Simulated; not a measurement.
# Straining ScB2

All numbers below come from DFT PBE, scalar-relativistic, plane waves, PAW. Settings: 420 eV cutoff, 15×15×12 k-mesh, Gaussian smearing of 0.10 eV, no spin polarisation.

Reference structure (relaxed):

```
Sc B
1.0
     3.14319    0.00000    0.00000
    -1.57159    2.72208    0.00000
     0.00000    0.00000    3.52216
Sc B
1 2
Cartesian
  0.0000 0.0000 0.0000
  0.0000 1.8147 1.7611
  1.5716 0.9074 1.7611
```

Deformation: biaxial strain in the a-b plane, with the length and tilt of c and the atoms relaxed, all within the symmetry that the strain leaves. Energies are extrapolated to zero smearing. Stress is positive in compression, on the Cartesian axes of the cell above.

| strain (%) | ΔE (meV/atom) | a (Å) | b (Å) | c (Å) | σxx (GPa) | σyy (GPa) | σzz (GPa) |
| --- | --- | --- | --- | --- | --- | --- | --- |
| -4.5 | 70.7 | 3.002 | 3.002 | 3.591 | 26.86 | 26.86 | -0.03 |
| -3.0 | 30.7 | 3.049 | 3.049 | 3.567 | 17.00 | 17.00 | -0.02 |
| -1.5 | 7.5 | 3.096 | 3.096 | 3.543 | 8.12 | 8.12 | -0.01 |
| +0.0 | 0.0 | 3.143 | 3.143 | 3.522 | 0.00 | 0.00 | 0.00 |
| +1.5 | 7.2 | 3.190 | 3.190 | 3.504 | -7.45 | -7.45 | 0.00 |
| +3.0 | 27.9 | 3.237 | 3.237 | 3.487 | -14.13 | -14.13 | -0.01 |
| +4.5 | 60.9 | 3.285 | 3.285 | 3.471 | -20.05 | -20.05 | 0.03 |

Wall-clock times with 3 atoms in the input, where recorded: PBE single point, 4.2 s; PBE cell relaxation (6 runs), 32 to 40 s each. They ran on one thread (processor not recorded). This isn't a like-for-like benchmark. The program was a development build.
